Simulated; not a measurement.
**PdPt: the effect of functional**

Crystal: PdPt.

```
Pt Pd
1.0
     1.40161    0.80922    4.62038
    -1.40161    0.80922    4.62038
     0.00000   -1.61844    4.62038
Pt Pd
1 1
Direct
  0.50000 0.50000 0.50000
  0.00000 0.00000 0.00000
```

The cell comes from a database or a generator and needn't be the stable form of this composition.

The cell isn't the ideal one: volume scaled by 1.04.

Alike in all runs:

```yaml
Program: an electronic-structure code
Task: single point
Potentials_or_basis: built-in PAW
k_mesh: 11 × 11 × 11
Occupations: fermi-dirac, width 0.05 eV
Spin: no spin polarisation
```

| functional | cutoff | pressure (GPa) |
| --- | --- | --- |
| LDA | 420 eV (not typed: the program's choice for these potentials) | -18.4 |
| PBEsol | 420 eV (not typed: the program's choice for these potentials) | ? |
| r2SCAN | 500 eV (not typed: the program's choice for these potentials) | -8.8 |

**Question.** What does the run with functional PBEsol give?

**Answer.** Pressure -13.3 GPa.

Caveats: the PAW data sets come from PBE, with cores solved anew for the run's functional, which leaves a small shift of forces and pressure.

Wall-clock times with 2 atoms in the input: PBEsol single point, 4 s; LDA single point, 5.8 s; r2SCAN single point, 12 s. They ran on one thread of Intel Xeon at 2.3 GHz. This isn't a like-for-like benchmark. The hosts were shared with other jobs. The program was a development build.
